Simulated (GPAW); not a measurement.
# Cu2O (Cuprite) (Pn-3m) in GPAW: further runs, part 2 of 2

GPAW 26.7.0. The steps go on from the part before.

### 4 Single point, PBE

Input file run.py:

```python
from ase import Atoms
from ase.dft.bandgap import bandgap
from ase.io import write
from ase.units import GPa
from gpaw import GPAW, PW

atoms = Atoms(['Cu', 'Cu', 'Cu', 'Cu', 'O', 'O'],
              cell=[[4.26, 0.0, 0.0],
                    [0.0, 4.26, 0.0],
                    [0.0, 0.0, 4.26]],
              scaled_positions=[[0.75, 0.25, 0.75],
                                [0.75, 0.75, 0.25],
                                [0.25, 0.75, 0.75],
                                [0.25, 0.25, 0.25],
                                [0.5, 0.5, 0.5],
                                [0.0, 0.0, 0.0]],
              pbc=True)

calc = GPAW(mode=PW(550),
            xc='PBE',
            kpts={'size': (5, 5, 5), 'gamma': True},
            occupations={'name': 'fermi-dirac', 'width': 0.05},
            nbands=51,
            maxiter=120,
            txt='gpaw.txt')
atoms.calc = calc
energy = atoms.get_potential_energy()
forces = atoms.get_forces()
stress = atoms.get_stress()
calc.write('gs.gpw')
write('result.traj', atoms)
print(f'Energy: {energy:.6f} eV')
print('Forces (eV/A):')
print(forces.round(4))
print('Stress (GPa):', (stress / GPa).round(3))
print('Fermi level:', round(calc.get_fermi_level(), 4), 'eV')
print(f'Gap: {bandgap(calc)[0]:.4f} eV, direct: {bandgap(calc, direct=True)[0]:.4f} eV')
```

Potentials or basis: GPAW PAW data sets (gpaw-data 1.2.1), pw.

The run is started by

```bash
$ OMP_NUM_THREADS=1 python run.py
```

gpaw.txt:

```text
__  _  _
 | _ |_)|_||  |
 |__||  | ||/\| - 26.7.0

Input parameters:
  mode=PW(ecut=550.0),
  kpts=MonkhorstPack(size=(5, 5, 5), gamma=True),
  maxiter=120,
  nbands=51,
  occupations=Occupations(name='fermi-dirac', width=0.05),
  xc=XC(name='PBE')

Diagonalizing LCAO Hamiltonian
Converting LCAO to pw mode
    .---------.
   /|         |
  / | Cu      |
 *  |         |
 |  |  O CuCu |
 |  .---------.
 | /Cu       /
 |/         /
 O---------*

Atoms  # Å, Bohr magnetons
|   | symbol |        x |        y |        z |    initial magnetic moments |
|---|--------|----------|----------|----------|-----------------------------|
| 0 |     Cu | 3.195000 | 1.065000 | 3.195000 | ( 0.0000,  0.0000,  0.0000) |
| 1 |     Cu | 3.195000 | 3.195000 | 1.065000 | ( 0.0000,  0.0000,  0.0000) |
| 2 |     Cu | 1.065000 | 3.195000 | 3.195000 | ( 0.0000,  0.0000,  0.0000) |
| 3 |     Cu | 1.065000 | 1.065000 | 1.065000 | ( 0.0000,  0.0000,  0.0000) |
| 4 |      O | 2.130000 | 2.130000 | 2.130000 | ( 0.0000,  0.0000,  0.0000) |
| 5 |      O | 0.000000 | 0.000000 | 0.000000 | ( 0.0000,  0.0000,  0.0000) |

Unit cell  # Å
| periodic |        x |        y |        z |  lengths |    angles |
|----------|----------|----------|----------|----------|-----------|
|      yes | 4.260000 | 0.000000 | 0.000000 | 4.260000 | 90.000000 |
|      yes | 0.000000 | 4.260000 | 0.000000 | 4.260000 | 90.000000 |
|      yes | 0.000000 | 0.000000 | 4.260000 | 4.260000 | 90.000000 |

Number of symmetries: 24
Symmetry operations  # r_c * U_cc + t_c -> r_c
|    | kind |            matrix            |
|----|------|------------------------------|
|  0 |  E   |  1, 0, 0,  0, 1, 0,  0, 0, 1 |
|  1 |  σ   |  1, 0, 0,  0, 0, 1,  0, 1, 0 |
|  2 |  σ   |  1, 0, 0,  0, 0,-1,  0,-1, 0 |
|  3 |  C2  |  1, 0, 0,  0,-1, 0,  0, 0,-1 |
|  4 |  σ   |  0, 1, 0,  1, 0, 0,  0, 0, 1 |
|  5 |  C3  |  0, 1, 0,  0, 0, 1,  1, 0, 0 |
|  6 |  C3  |  0, 1, 0,  0, 0,-1, -1, 0, 0 |
|  7 |  S4  |  0, 1, 0, -1, 0, 0,  0, 0,-1 |
|  8 |  C3  |  0, 0, 1,  1, 0, 0,  0, 1, 0 |
|  9 |  σ   |  0, 0, 1,  0, 1, 0,  1, 0, 0 |
| 10 |  S4  |  0, 0, 1,  0,-1, 0, -1, 0, 0 |
| 11 |  C3  |  0, 0, 1, -1, 0, 0,  0,-1, 0 |
| 12 |  C3  |  0, 0,-1,  1, 0, 0,  0,-1, 0 |
| 13 |  σ   |  0, 0,-1,  0, 1, 0, -1, 0, 0 |
| 14 |  S4  |  0, 0,-1,  0,-1, 0,  1, 0, 0 |
| 15 |  C3  |  0, 0,-1, -1, 0, 0,  0, 1, 0 |
| 16 |  S4  |  0,-1, 0,  1, 0, 0,  0, 0,-1 |
| 17 |  C3  |  0,-1, 0,  0, 0, 1, -1, 0, 0 |
| 18 |  C3  |  0,-1, 0,  0, 0,-1,  1, 0, 0 |
| 19 |  σ   |  0,-1, 0, -1, 0, 0,  0, 0, 1 |
| 20 |  C2  | -1, 0, 0,  0, 1, 0,  0, 0,-1 |
| 21 |  S4  | -1, 0, 0,  0, 0, 1,  0,-1, 0 |
| 22 |  S4  | -1, 0, 0,  0, 0,-1,  0, 1, 0 |
| 23 |  C2  | -1, 0, 0,  0,-1, 0,  0, 0, 1 |

BZ-sampling:
  Number of BZ points: 125
  Number of IBZ points: 10

  Monkhorst-Pack size: [5, 5, 5]
  Monkhorst-Pack shift: [0, 0, 0]

K-points  # in reciprocal-cell coordinates
|   |                                coordinates |     weight |
|---|--------------------------------------------|------------|
| 0 | (  0.00000000,   0.00000000,   0.00000000) | 0.00800000 |
| 1 | (  0.20000000,   0.00000000,   0.00000000) | 0.04800000 |
| 2 | (  0.20000000,   0.20000000,   0.00000000) | 0.09600000 |
| 3 | (  0.20000000,   0.20000000,   0.20000000) | 0.06400000 |
| 4 | (  0.40000000,   0.00000000,   0.00000000) | 0.04800000 |
| 5 | (  0.40000000,   0.20000000,   0.00000000) | 0.19200000 |
| 6 | (  0.40000000,   0.20000000,   0.20000000) | 0.19200000 |
| 7 | (  0.40000000,   0.40000000,   0.00000000) | 0.09600000 |
| 8 | (  0.40000000,   0.40000000,   0.20000000) | 0.19200000 |
| 9 | (  0.40000000,   0.40000000,   0.40000000) | 0.06400000 |

Plane wave coefficients: 2301
Cutoff: 550.0 eV

Spin-components: 1 (collinear spins)
Bands:           51
Projectors:      34
Spin-degeneracy: 2
Datatype:        complex128

Parallelization:
  kpt:    1
  domain: 1
  band:   1

Density:
  Valence electrons: 56.0
  Components: 1
  Grid points: [24 24 24]
  Charge: 0.0  # |e|

Potential:
  Grid points: [24 24 24]

species:
  Cu:
    name:    Copper
    Z:       29.0
    valence: 11
    core:    18
    charge:  0.0  # [|e|]
    compensation charges:
      type: gauss
      rc: 0.33  # [Å]
      lmax: 2
    cutoffs:
      filter: 2.06  # [Å]
      core: 2.43  # [Å]
    projectors
    | kind |    occ | energy [eV] | rcut [Å] |
    |------|--------|-------------|----------|
    |   4s |  1.000 |      -4.609 |    1.164 |
    |   4p |  0.000 |      -0.698 |    1.164 |
    |   3d | 10.000 |      -5.039 |    1.058 |
    |    s |        |      22.603 |    1.164 |
    |    p |        |      26.513 |    1.164 |
    |    d |        |      22.172 |    1.058 |

    Using partial waves for Cu as LCAO basis

  O:
    name:    Oxygen
    Z:       8.0
    valence: 6
    core:    2
    charge:  0.0  # [|e|]
    compensation charges:
      type: gauss
      rc: 0.21  # [Å]
      lmax: 2
    cutoffs:
      filter: 1.17  # [Å]
      core: 0.83  # [Å]
    projectors
    | kind |    occ | energy [eV] | rcut [Å] |
    |------|--------|-------------|----------|
    |   2s |  2.000 |     -23.961 |    0.688 |
    |   2p |  4.000 |      -9.029 |    0.598 |
    |    s |        |       3.251 |    0.688 |
    |    p |        |      18.182 |    0.598 |
    |    d |        |       0.000 |    0.619 |

    Using partial waves for O as LCAO basis

Reference energy: -184167.511967  # eV

eigensolver:
  PPCG
  Converge bands: occupied
  niter=2

density mixing:
  MSR1-Mixer
  Pratt-step length: 0.05
  Maximum mixing coefficient: 0.75
  Old densities: 10
  SVD Regularization: 0.005
  Good broyden scale: 1.0
  Trust region scale: 1.0
  Backstep threshold: 4.0
  History deletion threshold: 6.0
  Fourier metric: weight=20.0, sigma=0.015

occupation numbers:
  Fermi-Dirac:
    width: 0.0500  # eV

poisson solver:
  ecut: 4400.0  # eV

xc functional:
  name: PBE with 2 nearest neighbor stencil

convergence criteria:
- Maximum [total energy] change in last 3 cyles: 0.0005 eV / valence electron
- Maximum integral of absolute [dens]ity change: 0.0001 electrons / valence electron
- Maximum integral of absolute [eigenst]ate change: 4e-08 eV^2 / valence electron
maximum number of iterations: 120

SCF iterations
|iter     | |      energy | eigst |  dens |
|---------|-|-------------|-------|-------|
|iter:   1| |  -32.734337 | +0.18 |       |
|iter:   2| |  -30.404772 | -1.62 | -0.97 |
|iter:   3| |  -26.978927 | -1.26 | -1.08 |
|iter:   4| |  -26.916112 | -3.07 | -1.72 |
|iter:   5| |  -26.881987 | -3.53 | -1.88 |
|iter:   6| |  -26.879676 | -4.34 | -2.43 |
|iter:   7| |  -26.879674c| -5.69 | -3.10 |
|iter:   8| |  -26.879683c| -6.19 | -3.65 |
|iter:   9| |  -26.879681c| -6.87 | -4.22c|
|iter:  10| |  -26.879681c| -8.16c| -4.53c|

Converged in 10 steps
Energy contributions relative to reference atoms: (reference = -184167.511967)

Energy contributions:
  Kinetic:          -7.520533
  Coulomb:          -1.354520
  Zero:              0.364824
  External:          0.000000
  Xc:              -18.369397
  Entropy:          -0.000111
  Spinorbit:         0.000000
  ----------------------------
  Free energy:     -26.879737
  Extrapolated:    -26.879681

dipole moment: (-11.962341, -11.962341, -11.962341)  # |e|*Ang

Fermi level: 5.666
Eigenvalues  # (at kpt = [0.000, 0.000, 0.000])
| band index |      eig [eV] | occ [0-2] |
|------------|---------------|-----------|
|          0 |       -14.800 |     2.000 |
|        ... |               |           |
|         20 |         3.587 |     2.000 |
|         21 |         3.587 |     2.000 |
|         22 |         3.780 |     2.000 |
|         23 |         3.780 |     2.000 |
|         24 |         3.780 |     2.000 |
|         25 |         5.356 |     1.996 |
[... 8 lines left out ...]
|         34 |        14.668 |     0.000 |
|         35 |        14.668 |     0.000 |
|        ... |               |           |
|         50 |        28.662 |     0.000 |

Gap: 0.540 eV
Transition (v -> c):
  (s=0, k=0, n=27, [0.00, 0.00, 0.00]) -> (s=0, k=0, n=28, [0.00, 0.00, 0.00])
No difference between direct/indirect transitions

Forces  # eV/Ang
|        x |        y |        z |
|----------|----------|----------|
|  0.00001 | -0.00001 |  0.00001 |  # Cu   0
|  0.00001 |  0.00001 | -0.00001 |  # Cu   1
| -0.00001 |  0.00001 |  0.00001 |  # Cu   2
| -0.00001 | -0.00001 | -0.00001 |  # Cu   3
|  0.00000 | -0.00000 | -0.00000 |  # O    4
|  0.00000 | -0.00000 | -0.00000 |  # O    5

Stress tensor  # eV/Ang^3
|         x |         y |         z |
|-----------|-----------|-----------|
| -0.007369 |  0.000000 | -0.000000 |
|  0.000000 | -0.007369 | -0.000000 |
| -0.000000 | -0.000000 | -0.007369 |

# Writing to gs.gpw (mode='')
```

Hardware: 1 thread of Arm Neoverse V1, shared host.

The run converged, but some of its settings lie outside the range that counts as converged, so its numbers aren't taken as properties of the crystal.

Results:

- Free energy: -26.8797 eV
- Pressure: 1.2 GPa
- Band gap on the k mesh: 0.54 eV, direct

Caveat: with these Cu and Au data sets, volumes or pressures lay over 1.5 % or 2 GPa off other programs in two to four cells of ten; the cutoff is short for stress and forces, so pressures can be off by a GPa or more; an odd mesh through Γ misses points on the zone boundary, where band edges often lie.

### 5 Against experiment

Step 2. Against the measured gap of Cu2O, 2.17 eV (direct; quoted in “Importance of surface oxygen vacancies for ultrafast hot carrier relaxation and transport in Cu2O”, 2021, arxiv:2103.03167), the calculated 0.54 eV is off by -1.63 eV. So large a miss can be the level of theory's own, or it may mean another phase, state or a wrong row. The value is that of PBE on a finite k mesh, which can miss the band edges, without temperature or zero-point motion. Semilocal functionals fall short of measured gaps as a rule.

Step 3. The gap isn't set beside the deposited one, since this odd mesh misses points on the zone boundary.
